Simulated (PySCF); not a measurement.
# 1,3-Cyclopentadiene (C5H6): geometry, NMR shifts, spin-spin couplings, electronic excitations and core binding energies

Aim: predict the NMR shifts, spin-spin couplings, electronic excitations and core binding energies of 1,3-Cyclopentadiene (C5H6) (`C1=CCC=C1`).

The runs use PySCF 2.14.0, with density-fitted response routines of our own; the level of theory stands in each step. All values are computed, except where a source is named. Atoms count from 0, in the outputs and in this text.

## (1) Starting geometry

11 atoms, charge 0, multiplicity 1; geometry from: MMFF94s.

Bonds of the start (Å): C0–C1 1.34, C1–C2 1.50, C2–C3 1.50, C3–C4 1.34, C4–C0 1.44, C0–H5 1.08, C1–H6 1.08, C2–H7 1.09, C2–H8 1.09, C3–H9 1.08, C4–H10 1.08.

## (2) Geometry optimisation at PBE0-D3(BJ)/def2-SVP

The job: settings as JSON, then the geometry in Å.

```
{"job": {"xc": "PBE0", "basis": "def2-SVP", "d3": "d3bj", "grid": 1, "kind": "geom"}, "charge": 0, "multiplicity": 1}
C     -1.040344     0.735914    -0.197863
C      0.234644     1.147147    -0.149155
C      1.136581    -0.025767     0.101322
C      0.152758    -1.155929     0.183692
C     -1.090957    -0.687594     0.007865
H     -1.907198     1.357279    -0.363936
H      0.572747     2.164957    -0.270346
H      1.686438     0.090299     1.039706
H      1.837891    -0.170205    -0.725527
H      0.418004    -2.187416     0.358670
H     -2.000564    -1.268685     0.015571
```

**Question.** This job is followed by: GIAO PBE0/pcSseg-1 NMR shielding, non-relativistic, gas phase; B3LYP/pcJ-1 indirect spin-spin coupling, non-relativistic, gas phase; TDDFT CAM-B3LYP/def2-SVPD, vertical, gas phase, core orbitals frozen in the response; GIAO PBE0/pcSseg-2 NMR shielding, non-relativistic, gas phase; delta-SCF UKS SCAN, pcX-2 on the ionised atom, pcseg-1 elsewhere, spin-free X2C. What will the session give for the following? point group; rotational constants (main isotopes); 13C shifts against TMS (PBE0/pcSseg-1, means over atoms taken as alike); 1H shifts against TMS (PBE0/pcSseg-1, means over atoms taken as alike); largest coupling of the table (B3LYP/pcJ-1); lowest singlet (CAM-B3LYP/def2-SVPD); lowest triplet; vertical ionisation energy (ΔSCF); C1s binding energies, SCAN/pcX-2 (standing for 3 of 5 atoms); range of the shift of C1.

**Answer**, as computed:

```
                                                               quantity                        value
                                                            point group                          C2v
                                   rotational constants (main isotopes)         8.47, 8.26, 4.29 GHz
13C shifts against TMS (PBE0/pcSseg-1, means over atoms taken as alike)       141.3, 140.8, 44.4 ppm
 1H shifts against TMS (PBE0/pcSseg-1, means over atoms taken as alike)         6.75, 6.66, 3.03 ppm
                            largest coupling of the table (B3LYP/pcJ-1)      1J(C,H) C1–H6, 179.9 Hz
                                   lowest singlet (CAM-B3LYP/def2-SVPD)  5.18 eV (239 nm), f = 0.086
                                                         lowest triplet                      3.09 eV
                                      vertical ionisation energy (ΔSCF)                      8.49 eV
           C1s binding energies, SCAN/pcX-2 (standing for 3 of 5 atoms)      C2 290.95, C1 289.92 eV
                                               range of the shift of C1           141.3 to 145.5 ppm
```

At PBE0/pcSseg-1: Shielding is most anisotropic at C1, C3 (span 219 ppm, paramagnetic term -211 ppm). Couplings across rotatable bonds belong to this one conformer; where others are populated, the observed values are averages. The lowest computed singlet (5.18 eV, vertical) stands against 5.26 eV for the lowest singlet in the measured list; the two are paired by order alone, not by symmetry. The lowest computed triplet (3.09 eV, vertical) stands against 3.10 eV for the lowest triplet in the measured list; the two are paired by order alone, not by symmetry. The first singlet state (HOMO→LUMO 0.98) lies at 5.18 eV and is bright. The lowest triplet lies 2.09 eV below the lowest singlet (triplets in Tamm-Dancoff, singlets in full TDDFT). At CAM-B3LYP/def2-SVPD, the highest states lie near or above the ionisation energy, where they hang on the basis. The orbital energy would give 7.63 eV for ionisation, ΔSCF gives 8.49 eV. The dipole moment, 0.49 D, compares with 0.42 D measured (one conformer here). The C1s levels kept as sound span 1.03 eV, from C1 (alkene CH) up to C2 (allylic sp3 CH2). Only 3 of the 5 C atoms are covered by sound results. Across the 2 runs the shift of C1 (with its like atoms) moves most, between 141.3 (PBE0/pcSseg-1) and 145.5 ppm (PBE0/pcSseg-2).

**Sources of the measured values.**

From NIST CCCBDB Release 22 (SRD 101), experimental dipoles, for the gas: dipole moment 0.419 D.

From Loos, Lipparini, Boggio-Pasqua, Scemama, Jacquemin (2019), arXiv:1912.04173, literature columns, for the gas: excitation to 3B 2(pi->pi*) 3.1 eV; excitation to 1B 2(pi->pi*) 5.26 eV; excitation to 1A 2(pi->3s) 5.63 eV; excitation to 1B 2(pi->3p) 6.31 eV; excitation to 1B 1(pi->3p) 6.35 eV.

Run times: 6 timed runs behind this (inputs of 11 atoms) needed 7.7 to 29 s of wall time each (median 20 s), on one thread (processor not recorded). Among them: PBE0/pcSseg-1 NMR shielding, 7.7 s; PBE0-D3(BJ)/def2-SVP geometry optimisation, 16 s; B3LYP/pcJ-1 indirect spin-spin coupling, 17 s; PBE0/pcSseg-2 NMR shielding, 29 s; TDDFT CAM-B3LYP/def2-SVPD, 29 s. This isn't a like-for-like benchmark.
